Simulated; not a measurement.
# Convergence notes, G0W0 on KI (Fm-3m)

KI (Fm-3m) from a database of computed structures, relaxed with r2SCAN; one-shot G0W0 without spin-orbit coupling. No spin polarisation and no zero-point or thermal motion.

```cif
data_structure
_symmetry_space_group_name_H-M 'Fm-3m'
_symmetry_Int_Tables_number 225
_cell_length_a 7.0890
_cell_length_b 7.0890
_cell_length_c 7.0890
_cell_angle_alpha 90.000
_cell_angle_beta 90.000
_cell_angle_gamma 90.000
_cell_volume 356.25
loop_
_atom_site_label
_atom_site_type_symbol
_atom_site_symmetry_multiplicity
_atom_site_Wyckoff_symbol
_atom_site_fract_x
_atom_site_fract_y
_atom_site_fract_z
_atom_site_occupancy
K1 K 4 a 0.00000 0.00000 0.00000 1
I1 I 4 b 0.50000 0.00000 0.00000 1
```

Gaps are read over the mesh points alone. G0W0 values are finite-basis, finite-mesh values.
```
 start       potentials      frequency model   mesh  empty bands  screening cutoff (eV)  Kohn-Sham gap (eV)  G0W0 gap (eV)
   PBE              PAW  contour deformation  4×4×4          265                    120                3.94           6.06
   PBE              PAW  contour deformation  4×4×4          659                    220                3.94           6.13
   PBE              PAW  contour deformation  4×4×4         1212                    300                3.94           6.15
 HSE06              PAW  contour deformation  4×4×4          659                    220                4.94           6.62
r2SCAN              PAW  contour deformation  4×4×4          659                    220                4.59           6.48
  PBE0              PAW  contour deformation  4×4×4          659                    220                5.63           6.84
   PBE              PAW     Godby-Needs pole  4×4×4          659                    220                3.94           6.13
   PBE              PAW  contour deformation  6×6×6          144                     80                3.94           5.94
   PBE  norm-conserving  contour deformation  4×4×4          659                    220                3.94           6.02
```

G0W0 moves the gap on the mesh from 3.94 eV (PBE) to 6.15 eV (direct at Γ). Renormalisation factors Z lie between 0.79 and 0.85.

Raising bands and cutoff together moves the gap by +0.07 eV (120 to 220 eV), then +0.02 eV (220 to 300 eV); the last step is small, which bounds nothing strictly. Starting from HSE06 (4.94 eV against PBE's 3.94 eV) gives 6.62 eV, +0.49 eV from G0W0@PBE at the same screening cutoff. Starting from r2SCAN (4.59 eV against PBE's 3.94 eV) gives 6.48 eV, +0.35 eV from G0W0@PBE at the same screening cutoff. Starting from PBE0 (5.63 eV against PBE's 3.94 eV) gives 6.84 eV, +0.71 eV from G0W0@PBE at the same screening cutoff. The Godby-Needs plasmon pole differs from contour deformation by 0.00 eV. Norm-conserving potentials (wave cutoff 952 eV against 420 eV) shift the quasiparticle gap by -0.11 eV and the PBE gap by 0.00 eV. r2SCAN runs take a wave cutoff of 500 eV.

Run times: 9 timed runs behind this (inputs of 2 atoms) needed 7.5 to 34 s of wall time each (median 15 s), on one NVIDIA H100 GPU, with 4 threads of AMD EPYC 7R13 (Zen 3). The hosts were shared with other jobs. The program was a development build.
